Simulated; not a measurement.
**SrN2**

Method: PBE, scalar-relativistic; no spin polarisation; PAW, 420 eV, Γ-centred 12×12×12 mesh, 0.05 eV Gaussian smearing; PAW files: the program's generated set soft_2.

```
CELL_PARAMETERS angstrom
-1.92247 1.92247 3.14384
1.92247 -1.92247 3.14384
1.92247 1.92247 -3.14384
ATOMIC_POSITIONS crystal
Sr 0.00000 0.00000 0.00000
N 0.40062 0.40062 0.00000
N 0.59938 0.59938 0.00000
```

The chain of runs began from a cell as deposited in COD, expanded in volume.

The run above is the reference. The same cell was run again with other input settings; several of them aren't fit for production, so the rows show the settings' effect and aren't properties of the material.

```tsv
keys changed	outcome	ΔE (meV/atom)	P (GPa)	gap on the mesh (eV)	cell moment (μB)	largest force component (eV/Å)	SCF iterations	rough core-seconds	new warnings
none (reference)	converged	0.0	0.0	metal	–	0.001	–	–	–
basis.ecutwfc: 420 → "40.4 Ry"; scf.occupations.width: 0.05 → 0.1	converged	-2.9	0.0	metal	–	0.001	7	11	–
scf.occupations.method: "gaussian" → "cold"; scf.occupations.width: 0.05 → 0.01; scf.eigensolver.kind: "davidson"	converged	0.0	0.0	metal	–	0.006	4	4	–
kpoints.mp_grid.shift: [0.5, 0.5, 0.5]; hamiltonian.dispersion: "d4"; basis.ecutwfc: 420 → "800 eV"	converged	–	-1.8	metal	–	0.036	7	12	–
kpoints.mp_grid.grid: [12, 12, 12] → [10, 10, 10]; kpoints.mp_grid.shift: [0.5, 0.5, 0.5]	converged	0.4	0.0	metal	–	0.013	7	4	–
hamiltonian.xc: "pbe" → "lda"; hamiltonian.dispersion: "d3bjatm"; scf.occupations.width: 0.05 → null; scf.occupations.method: "gaussian" → "tetrahedron"	converged	–	-9.1	metal	–	0.717	6	5	band table not solved further; dispersion damping borrowed; tetrahedron derivatives may miss energy slope
crystal.symmetry: {"detect": false}	converged	0.0	0.0	metal	–	0.001	6	40	–
scf.algorithm: "direct_min"	converged	0.0	0.0	metal	–	0.001	5	12	–
```

These changes also left energy (to 0.1 meV/atom), pressure, gap, moment and forces as in the reference: accuracy: "high".

ΔE is the energy with the smearing extrapolated to zero. It is left out where the change alters the Hamiltonian or the spin treatment. The varied runs start from atomic densities (corrected by the program's trained start where that serves), with the default search for lower states unless a row changes it.

Task: What happens with these changes: hamiltonian.pseudopotentials: {"kind": "nc"}; scf.occupations.method: "gaussian" → "fermi_dirac"; scf.occupations.width: 0.05 → 0.025?

Result: outcome converged, P (GPa) 7.1, gap on the mesh (eV) metal, largest force component (eV/Å) 3.026, SCF iterations 8, rough core-seconds 5, new warnings cutoff below recommended.

Changing scf.algorithm only steers the path to self-consistency, so the energy stays within 0.5 meV/atom.

Other pseudopotential files need their own cutoff; where it is too low, pressure and moments show the cutoff and not the files.

The pair part of a dispersion correction pulls inward (a three-body part mostly pushes out), and in metals and ionic crystals with large ions it often overbinds.

Hardware for the timed runs behind this: 2 threads of Arm Neoverse V2. The hosts were shared with other jobs. The program was a development build.
